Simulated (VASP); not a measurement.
A calculation with VASP 6.6.1 of ZrPbO3 (native input, structure from a POSCAR):

INCAR

```
PREC = Accurate
ENCUT = 520
EDIFF = 1E-6
ISMEAR = 0
SIGMA = 0.05
LREAL = False
LASPH = True
NELM = 100
ALGO = Normal
ISIF = 2
LWAVE = False
LCHARG = False
GGA = RP
```

KPOINTS

```
regular mesh
0
Gamma
  6 6 6
```

POSCAR

```
ZrPbO3
1.0
    4.2089330000      0.0000000000      0.0000000000
    0.0000000000      4.2089330000      0.0000000000
    0.0000000000      0.0000000000      4.2089330000
Pb Zr O
1 1 3
Direct
    0.5000000000      0.5000000000      0.5000000000
    0.0000000000      0.0000000000      0.0000000000
    0.0000000000      0.5000000000      0.0000000000
    0.0000000000      0.0000000000      0.5000000000
    0.5000000000      0.0000000000      0.0000000000
```

Potentials or basis: VASP PAW PBE potentials, release 54 (Pb_d, Zr_sv, O).

Launch:

```console
$ cat potpaw_PBE.54/Pb_d/POTCAR potpaw_PBE.54/Zr_sv/POTCAR potpaw_PBE.54/O/POTCAR > POTCAR
$ mpirun -np 1 vasp_std > vasp.out
```

The cell is a database's computed one.

Problem. Write the same calculation in another form: ASE script, structure from a P1 CIF.

Solution. As run:

File run.py:

```python
from ase.calculators.vasp import Vasp
from ase.dft.bandgap import bandgap
from ase.io import read

atoms = read('ZrPbO3.cif')
calc = Vasp(
    directory='calc',
    xc='rpbe',
    pp='PBE',
    setups='recommended',
    pp_version='54',
    prec='Accurate',
    encut=520,
    ediff=1e-06,
    ismear=0,
    sigma=0.05,
    lreal=False,
    lasph=True,
    nelm=80,
    algo='Normal',
    isif=2,
    lwave=False,
    lcharg=False,
    kpts=[6, 6, 6],
    gamma=True,
    nbands=30,
)
atoms.calc = calc

print('energy (eV):', atoms.get_potential_energy())
print('free energy (eV):', atoms.get_potential_energy(force_consistent=True))
print('forces (eV/A):')
print(atoms.get_forces())
print('stress (eV/A^3, Voigt):', atoms.get_stress())
print('Fermi level (eV):', calc.get_fermi_level())
gap, top, bottom = bandgap(calc)
print('band gap (eV):', gap, 'from (spin, k, band)', top, 'to', bottom)
```

File ZrPbO3.cif:

```cif
data_ZrPbO3
_cell_length_a 4.20893300
_cell_length_b 4.20893300
_cell_length_c 4.20893300
_cell_angle_alpha 90.00000000
_cell_angle_beta 90.00000000
_cell_angle_gamma 90.00000000
_space_group_name_H-M_alt 'P1'
_space_group_name_Hall 'P 1'
_space_group_IT_number 1
loop_
_space_group_symop_operation_xyz
'x,y,z'
loop_
_atom_site_label
_atom_site_type_symbol
_atom_site_symmetry_multiplicity
_atom_site_Wyckoff_symbol
_atom_site_fract_x
_atom_site_fract_y
_atom_site_fract_z
_atom_site_occupancy
Pb1 Pb 1 a 0.5000000000 0.5000000000 0.5000000000 1
Zr1 Zr 1 a 0.0000000000 0.0000000000 0.0000000000 1
O1 O 1 a 0.0000000000 0.5000000000 0.0000000000 1
O2 O 1 a 0.0000000000 0.0000000000 0.5000000000 1
O3 O 1 a 0.5000000000 0.0000000000 0.0000000000 1
```

Potentials or basis: VASP PAW PBE potentials, release 54 (Pb_d, Zr_sv, O).

Run with:

```console
$ python run.py
```

Both were run:

|  | native input, structure from a POSCAR | ASE script, structure from a P1 CIF |
| --- | --- | --- |
| Pressure | 1.0 GPa | 1.0 GPa |
| Band gap on the k mesh | 2.36 eV, indirect (least direct gap 2.51 eV) | 2.36 eV, indirect (least direct gap 2.51 eV) |

Keys that steer only the numerical path or the files written may differ.

Caveat: the PAW data sets were made with another functional, which shifts forces and pressure a little; spin-orbit coupling is left out, which as a rule narrows the gap of such compounds by several tenths of an eV.

Run times: of two timed runs behind this (RPBE single point; inputs of 5 atoms), the shorter needed 38 s of wall time and the longer 44 s, on one MPI rank of Intel Xeon Platinum 8488C (Sapphire Rapids). The hosts were shared with other jobs.
